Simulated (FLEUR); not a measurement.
## HgS: equation of state with AM05

Crystal: HgS.

```
Hg S
1.0
     0.00000    2.79076    2.79076
     2.79076    0.00000    2.79076
     2.79076    2.79076    0.00000
Hg S
1 1
Direct
  0.00000 0.00000 0.00000
  0.50000 0.50000 0.50000
```

Measurements of this composition are mostly on another form, of space group No. 152.

```
Program                  : FLEUR MaX-R8.1 (later development tree)
Task                     : equation of state
Functional               : AM05
Potentials or basis      : all-electron
Basis                    : FLAPW
Kmax                     : 4.41 1/bohr
k mesh                   : 8 × 8 × 8
Occupations              : fermi-dirac, width 0.05 eV
Spin                     : no spin polarisation
Gmax                     : 13.7 1/bohr
Muffin-tin radii         : Hg 2.52, S 2.22 bohr
lmax                     : Hg 10, S 9
Local orbitals a species : Hg 5, S 4
```

```
Equilibrium volume : 20.33 Å³/atom (rough: see the caveat)
Bulk modulus       : 77 GPa (rough)
```

Energy against volume, from the lowest point:
```csv
volume (Å³/atom),energy (meV/atom)
20.431,0.00
20.866,3.10
21.736,20.17
22.605,49.15
23.040,67.10
```

Caveat: the minimum lies near or beyond the end of the volumes run. The run has no spin-orbit coupling, so splittings on Hg are missing.
